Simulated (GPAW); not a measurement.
A run of GPAW 26.7.0:

The input run.py:

```python
import json
import numpy as np
from ase import Atoms
from ase.constraints import FixSymmetry
from ase.filters import FrechetCellFilter
from ase.io import read, write
from ase.optimize import BFGS
from phonopy import Phonopy
from phonopy.structure.atoms import PhonopyAtoms
from gpaw import GPAW, PW

atoms = read('POSCAR')

calc = GPAW(mode=PW(600),
            xc='PBE',
            kpts={'size': (5, 5, 5), 'gamma': True},
            occupations={'name': 'fermi-dirac', 'width': 0.05},
            nbands=21,
            convergence={'density': 1e-06, 'eigenstates': 1e-09},
            maxiter=150,
            txt='gpaw.txt')
atoms.calc = calc
atoms.set_constraint(FixSymmetry(atoms))
BFGS(FrechetCellFilter(atoms), trajectory='relax.traj', logfile='-').run(fmax=0.005, steps=40)
atoms.set_constraint()
energy = atoms.get_potential_energy()
forces = atoms.get_forces()
stress = atoms.get_stress()
calc.write('gs.gpw')
write('result.traj', atoms)
print('Cell:', atoms.cell.cellpar().round(4))
print(atoms.get_scaled_positions().round(5))

def force_constants(scale):
    unit = PhonopyAtoms(symbols=atoms.get_chemical_symbols(), cell=atoms.cell[:] * scale**(1 / 3),
                        scaled_positions=atoms.get_scaled_positions())
    ph = Phonopy(unit, supercell_matrix=np.diag([1, 1, 1]), primitive_matrix=np.eye(3), symprec=1e-4)
    ph.generate_displacements(distance=0.01)
    forces = []
    for i, sc in enumerate(ph.supercells_with_displacements):
        a = Atoms(sc.symbols, cell=sc.cell, scaled_positions=sc.scaled_positions, pbc=True)
        c = GPAW(mode=PW(510),
                 xc='PBE',
                 kpts={'size': (5, 5, 5), 'gamma': True},
                 occupations={'name': 'fermi-dirac', 'width': 0.05},
                 nbands=21,
                 convergence={'density': 1e-06, 'eigenstates': 1e-09},
                 maxiter=150,
                 txt=f'disp-{scale:.3f}-{i:02d}.txt')
        a.calc = c
        f = a.get_forces()
        forces.append(f - f.mean(axis=0))
        print(f'displacement {i}: drift', f.mean(axis=0).round(5), flush=True)
    ph.forces = forces
    ph.produce_force_constants()
    ph.symmetrize_force_constants()
    return ph

qpoints = [[0.0, 0.0, 0.0]]
results = {}
for scale in [1.0]:
    ph = force_constants(scale)
    ph.run_qpoints(qpoints)
    nu = ph.qpoints.frequencies * 33.35641  # THz to cm^-1
    results[f'{scale:.3f}'] = nu.tolist()
    for qp, f in zip(qpoints, nu):
        print(scale, np.round(qp, 4), f.round(2))
json.dump(results, open('phonons.json', 'w'))
```

Contents of POSCAR:

```
GeS
1.0
    1.9341189539     -5.5289978241      0.0000000000
    1.9341189539      5.5289978241      0.0000000000
    0.0000000000      0.0000000000      3.8617507100
Ge S
2 2
Direct
    0.1383001500      0.8616998500      0.2500000000
    0.8616998500      0.1383001500      0.7500000000
    0.3509032800      0.6490967200      0.2500000000
    0.6490967200      0.3509032800      0.7500000000
```

Potentials or basis: GPAW PAW data sets (gpaw-data 1.2.1), pw.

Command:

```console
$ OMP_NUM_THREADS=1 python run.py
```

Hardware: 1 thread of AMD EPYC 7R43 64-Core Processor (Zen 3) (shared host).

Task: Estimate the wall time of this run.

Result: It took 15 min on 1 thread of AMD EPYC 7R43 64-Core Processor (Zen 3), with other jobs on the host, peak memory 0.46 GiB. Counts: scf iterations 238, plane waves 2772, bands 21, k points 39.
